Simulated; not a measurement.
# Point defect: O interstitial in GeSe

Computed with an electronic-structure code, DFT PBE, scalar-relativistic, plane waves, PAW. (420 eV cutoff, 2×2×2 k-mesh, shifted by half a step, Gaussian smearing of 0.01 eV, no spin polarisation)

Host crystal, relaxed:

```
Ge Se
1.0
    11.19414    0.00000    0.00000
     0.00000    3.87971    0.00000
     0.00000    0.00000    4.53425
Ge Se
4 4
Direct
  0.12666 0.25000 0.12069
  0.87334 0.75000 0.87931
  0.37334 0.75000 0.62069
  0.62666 0.25000 0.37931
  0.85256 0.25000 0.49934
  0.14744 0.75000 0.50066
  0.64744 0.75000 0.99934
  0.35256 0.25000 0.00066
```

Supercell of 32 atoms, rows in host cell vectors: 0 2 1; 0 -2 1; 1 0 0. Atoms relax at the host's cell, keeping the symmetry that the supercell leaves at the site. The cell is small, so energies carry finite-size errors of tenths of an eV. The host's Kohn–Sham gap is 0.88 eV. Atoms are taken from and returned to the elements' standard states.

Defect: O interstitial set at (0.062, 0.250, 0.650) of the host cell. In charge 0 some atom moved by up to 1.4 Å, so the relaxed defect can differ in kind from the start. Before relaxation its nearest neighbours are 1 Ge at 2.25 Å, 2 Se at 2.26 Å, 1 Se at 2.45 Å, 1 Ge at 2.50 Å.

| charge | E_f at the valence band top (eV) | moment (μB) | largest move (Å) | atoms near the site |
| --- | --- | --- | --- | --- |
| 0 | -1.04 | 0.00 | 1.42 | 1 Ge at 1.72 Å, 2 Ge at 2.49 Å, 1 Se at 2.96 Å |

Cost: 5 of the runs behind this (inputs of 2 to 33 atoms) took 1.4 s to 13 min of wall time each (median 18 s), on 1 to 4 threads of Arm Neoverse V1 (where recorded). Of these: PBE single point (32 atoms), 18 s on 4 threads; PBE relaxation (33 atoms), 13 min on 4 threads. Each time covers all that its run computed. Some machines were shared, so the times are rough. The program was a development build.
